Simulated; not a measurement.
## Al₂O₃, space group R3m: a charge-density difference against the sublattices, step by step

Program: the DFT code, driven from Python.

At the Python prompt:
```pycon
>>> import dft as az
>>> import numpy as np
>>> vectors0 = np.array([
...     [1.500843, 0.866512, 5.766714],
...     [-1.500843, 0.866512, 5.766714],
...     [0.0, -1.733025, 5.766714],
... ])
>>> sites = [
...     ("Al", (0.807061, 0.807061, 0.807061)),
...     ("Al", (0.30674, 0.30674, 0.30674)),
...     ("O", (0.971827, 0.971827, 0.971827)),
...     ("O", (0.417876, 0.417876, 0.417876)),
...     ("O", (0.193495, 0.193495, 0.193495)),
... ]
>>> def make_crystal(cell):
...     crystal = az.Crystal(lattice=az.Lattice.of(cell))
...     for symbol, position in sites:
...         crystal = crystal.atom(symbol, position)
...     return crystal
...
>>> # one cutoff and one grid for all runs, so that the fields can be subtracted
>>> def solve(crystal):
...     return (
...         crystal.calculation()
...         .functional("PBEsol")
...         .occupations("fermi_dirac", width=150 * az.meV)
...         .basis(460, grid_basis="typed")
...         .kpoints(8, 8, 8)
...         .density()
...         .run(threads=1)
...     )
...
>>> whole = solve(make_crystal(vectors0))
>>> difference = whole.density().channels[0].density_e_per_ang3.copy()
>>> binding = whole.report["free_energy_ev"]
>>> for element in ["Al", "O"]:
...     part = az.Crystal(lattice=az.Lattice.of(vectors0))
...     for symbol, position in sites:
...         if symbol == element:
...             part = part.atom(symbol, position)
...     alone = solve(part)
...     difference -= alone.density().channels[0].density_e_per_ang3
...     binding -= alone.report["free_energy_ev"]
...     print(f"{element} sublattice: {alone.report['n_electrons']:g} electrons, {alone.report['n_iterations']} iterations")
...
Al sublattice: 6 electrons, 6 iterations
O sublattice: 18 electrons, 8 iterations
>>> voxel = abs(np.linalg.det(vectors0)) / difference.size
>>> print(f"energy of the crystal less its unpolarised sublattices: {binding / len(sites):.4f} eV/atom")
energy of the crystal less its unpolarised sublattices: -5.0987 eV/atom
>>> print(f"net charge of the difference {difference.sum() * voxel:.5f} e, charge rearranged {0.5 * np.abs(difference).sum() * voxel:.3f} e")
net charge of the difference 0.00000 e, charge rearranged 1.461 e
>>> print(f"extremes {difference.min():.4f} and {difference.max():.4f} e/A^3")
extremes -0.1025 and 0.7236 e/A^3
>>> for (symbol, position) in sites:
...     index = tuple(int(round(p * n)) % n for p, n in zip(position, difference.shape))
...     print(f"  change of the pseudo-density at the grid point nearest {symbol}: {difference[index]:+.4f} e/A^3")
...
  change of the pseudo-density at the grid point nearest Al: -0.0336 e/A^3
  change of the pseudo-density at the grid point nearest Al: -0.0391 e/A^3
  change of the pseudo-density at the grid point nearest O: +0.2380 e/A^3
  change of the pseudo-density at the grid point nearest O: +0.0643 e/A^3
  change of the pseudo-density at the grid point nearest O: +0.1688 e/A^3
>>> profile = difference.mean(axis=(0, 1))
>>> print("planar mean along the third vector:", np.round(profile[:: max(len(profile) // 12, 1)], 4))
planar mean along the third vector: [ 0.0166  0.0258  0.0309  0.0287  0.0187  0.0096  0.0038 -0.0041 -0.0134
 -0.0201 -0.0247 -0.0269 -0.0257 -0.0183 -0.001 ]
```

Notes:
- The fields are valence quantities on the plane-wave grid; their values near the nuclei depend on the potentials.
- The structure comes from a database of computed cells and needn't be a stable or known phase.
- Charge moved counts every rearrangement, bonding and polarisation too, and is no transfer between atoms; the bare sublattices are artificial references. Values near the nuclei depend on the potentials.
- Hardware and time: 11 s on 1 thread of Arm Neoverse V1, on a shared host, peak memory 0.43 GiB.
